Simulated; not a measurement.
GaSe:

```xyz
8
Lattice="3.7420 0.0000 0.0000 -1.8710 3.2407 0.0000 0.0000 0.0000 15.9190" Properties=species:S:1:pos:R:3 pbc="T T T"
Se    1.8710    1.0802    6.3676
Se    0.0000    2.1604   14.3271
Se    1.8710    1.0802    1.5919
Se    0.0000    2.1604    9.5514
Ga    1.8710    1.0802   13.1013
Ga    0.0000    2.1604    5.1418
Ga    1.8710    1.0802   10.7772
Ga    0.0000    2.1604    2.8177
```

Base run:

```yaml
Program: an electronic-structure code
Functional: revPBE
Potentials_or_basis: built-in PAW
Cutoff: "420 eV (not typed: the program's choice for these potentials)"
k_mesh: 6 × 6 × 2
Occupations: fermi-dirac, width 0.05 eV
Spin: no spin polarisation
```

Its results: band gap on the k mesh 1.32 eV, direct; pressure 4.5 GPa; largest force 1.258 eV/Å.

Problem. After a change of settings the same cell gave: band gap on the k mesh 1.16 eV, direct; pressure 6.3 GPa; largest force 1.221 eV/Å. Which change was it?
A. functional from revPBE to BLYP
B. functional from revPBE to PBEsol
C. functional from revPBE to LDA
D. functional from revPBE to RPBE

Solution. A.

Caveats: this functional lacks dispersion, which binds the layers, so the pressure and a relaxed spacing across them are unreliable; the PAW data sets come from PBE, with cores solved anew for the run's functional, which leaves a small shift of forces and pressure; forces of over 1 eV/Å show positions far from the minimum, so gaps and moduli don't describe the material at rest.

Runs at the PBE level aren't shown here.

Wall-clock times with 8 atoms in the input: PBEsol band structure, 11 s; BLYP band structure, 11 s; RPBE band structure, 11 s; LDA band structure, 19 s; revPBE band structure, 20 s. They ran on 4 threads of Arm Neoverse V2. Launch command: `dft run input.yaml --threads 4 --pin off --max-ram 11264MiB --backend cpu --events-out ev --progress --plain --runs-dir out`. This isn't a like-for-like benchmark. The hosts were shared with other jobs. The program was a development build.
